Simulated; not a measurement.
The system is YS.

```
Y S
1.0
     0.00000    2.74365    2.74365
     2.74365    0.00000    2.74365
     2.74365    2.74365    0.00000
Y S
1 1
Direct
  0.50000 0.50000 0.50000
  0.00000 0.00000 0.00000
```

Base run:

- Program: an electronic-structure code
- Functional: r2SCAN
- Potentials or basis: all-electron LAPW, scalar-relativistic
- Cutoff: 192 eV (chosen from the basis error)
- Basis error allowed: 0.001 eV/atom
- k mesh: 8 × 8 × 8
- Occupations: fermi-dirac, width 0.05 eV
- Spin: no spin polarisation

Its results: pressure 2.3 GPa.

Question: The run is repeated on the same cell with these changes: functional from r2SCAN to LDA. What comes out?

Answer: Pressure -3.8 GPa.

Cost: of two timed runs behind this (inputs of 2 atoms), the shorter needed 8.5 s of wall time and the longer 11 s, on one thread of Arm Neoverse V2. The hosts were shared, and the program was a development build.
